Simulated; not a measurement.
BaBrF:

```
Ba Br F
1.0
     4.50800    0.00000    0.00000
     0.00000    4.50800    0.00000
     0.00000    0.00000    7.44100
Ba Br F
2 2 2
Direct
  0.00000 0.50000 0.80890
  0.50000 0.00000 0.19110
  0.00000 0.50000 0.35030
  0.50000 0.00000 0.64970
  0.50000 0.50000 0.00000
  0.00000 0.00000 0.00000
```

Base run:

* Program: an electronic-structure code
* Functional: r2SCAN
* Potentials or basis: all-electron LAPW, scalar-relativistic
* Cutoff: 196 eV (chosen from the basis error)
* Basis error allowed: 0.002 eV/atom
* k mesh: 6 × 6 × 4
* Occupations: fermi-dirac, width 0.05 eV
* Spin: no spin polarisation

Its results: band gap on the k mesh 5.38 eV, direct; pressure 0.5 GPa; largest force 0.020 eV/Å.

The run is repeated on the same cell with these changes: functional from r2SCAN to PBEsol. What comes out?

Band gap on the k mesh 4.72 eV, direct; pressure -1.3 GPa; largest force 0.066 eV/Å.

r2SCAN gives the wider gap, since meta-GGAs in the generalised Kohn-Sham scheme recover part of the derivative discontinuity.

Caveats: spin-orbit coupling is left out, which moves the levels of the heavy elements.

Wall-clock times with 6 atoms in the input: PBEsol band structure, 27 s; r2SCAN band structure, 28 s. They ran on 4 threads of AMD EPYC 7R43 (Zen 3). Each time covers all that its run computed. The hosts were shared with other jobs. The program was a development build.
